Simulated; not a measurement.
The calculation used DFT PBE, scalar-relativistic, plane waves, PAW. Settings: cutoff 420 eV, Γ-centred meshes spaced at most about 0.3 Å⁻¹ (2π included), Gaussian smearing. No spin polarisation.

All energies are static (0 K, no zero-point motion).

Question: Order these relaxed structures of KI by energy, lowest first, with the energy over the lowest of them.
A.

```cif
data_structure
_symmetry_space_group_name_H-M 'P6_3/mmc'
_symmetry_Int_Tables_number 194
_cell_length_a 6.0889
_cell_length_b 6.0889
_cell_length_c 7.1197
_cell_angle_alpha 90.000
_cell_angle_beta 90.000
_cell_angle_gamma 120.000
_cell_volume 228.59
loop_
_atom_site_label
_atom_site_type_symbol
_atom_site_symmetry_multiplicity
_atom_site_Wyckoff_symbol
_atom_site_fract_x
_atom_site_fract_y
_atom_site_fract_z
_atom_site_occupancy
K1 K 2 d 0.33333 0.66667 0.75000 1
I1 I 2 c 0.33333 0.66667 0.25000 1
```

B.

```cif
data_structure
_symmetry_space_group_name_H-M 'P4/mmm'
_symmetry_Int_Tables_number 123
_cell_length_a 4.8969
_cell_length_b 4.8969
_cell_length_c 6.9881
_cell_angle_alpha 90.000
_cell_angle_beta 90.000
_cell_angle_gamma 90.000
_cell_volume 167.58
loop_
_atom_site_label
_atom_site_type_symbol
_atom_site_symmetry_multiplicity
_atom_site_Wyckoff_symbol
_atom_site_fract_x
_atom_site_fract_y
_atom_site_fract_z
_atom_site_occupancy
K1 K 1 b 0.00000 0.00000 0.50000 1
I1 I 1 d 0.50000 0.50000 0.50000 1
```

Answer: A (0 meV/atom), B (98 meV/atom). Forms: A P6_3/mmc; B P4/mmm. Counting I atoms around K (those within 1.25 times the shortest such distance or 1.15 times the sum of covalent radii): A has K 5; B has K 4. Both come from invented guesses. The lowest form computed isn't among them: it has the rock salt type, space group Fm-3m (No. 225), 46.2 Å³/atom, is reached from a cell as deposited in COD and lies 40 meV/atom below the best shown.

No dispersion correction is applied, so the spacing and binding between layers, chains or molecules are poorly described (P4/mmm), and this can change margins and order among such cells. These runs have no spin–orbit coupling, which can matter for I. Cells relaxed within their symmetry can be saddle points. Some types were kept out of the candidates beforehand, so the set may lack a known form.
